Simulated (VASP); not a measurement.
# TaPbSe2 under changes of volume

One of the cells (24.434 Å³/atom); the others are scaled copies at fixed shape and fractional positions:

```
Pb Ta Se
1.0
     3.46278    0.00000    0.00000
    -1.73139    2.99886    0.00000
     0.00000    0.00000    9.41192
Pb Ta Se
1 1 2
Direct
  0.66667 0.33333 0.00000
  0.00000 0.00000 0.50000
  0.66667 0.33333 0.69000
  0.66667 0.33333 0.31000
```

- Program: VASP 6.6.1
- Functional: PBE
- Potentials or basis: VASP PAW PBE potentials, release 64 (Pb_d, Ta_pv, Se)
- Cutoff: 520 eV
- k mesh: 9 × 9 × 3
- Occupations: fermi-dirac, width 0.05 eV
- Spin: no spin polarisation

| volume (Å³/atom) | energy over the lowest point (meV/atom) | pressure (GPa) | largest force (eV/Å) |
| --- | --- | --- | --- |
| 22.518 | ? | ? | ? |
| 22.997 | 6.75 | 3.3 | 1.386 |
| 23.476 | 0.00 | 1.2 | 1.539 |
| 24.434 | 3.88 | -2.4 | 1.806 |
| 24.913 | 13.32 | -3.9 | 1.922 |
| 25.392 | 27.06 | -5.3 | 2.029 |

Problem. What does the run at 22.518 Å³/atom give?

Solution. Energy over the lowest point 20.20 meV/atom; pressure 5.7 GPa; largest force 1.220 eV/Å.

Worked out: A Birch-Murnaghan fit of order 3 (a polynomial in V^(-2/3)) to the other rows has its minimum at 23.78 Å³/atom with B0 = V·E''(V) = 93 GPa and B' = 4.5 at fixed shape and positions, which overstates the stiffness. It gives 20.22 meV/atom at 22.518 Å³/atom, against the run's 20.20, and -dE/dV = 5.7 GPa, against 5.7.

Energies are extrapolated to zero smearing.

Time and hardware: 6 timed runs behind this (PBE equation of state; inputs of 4 atoms) took 39 to 57 s of wall time each (median 50 s), on one MPI rank of Intel Xeon 6975P-C (Granite Rapids). Launch command: `mpirun -np 1 vasp_std > vasp.out`. The hosts were shared with other jobs.
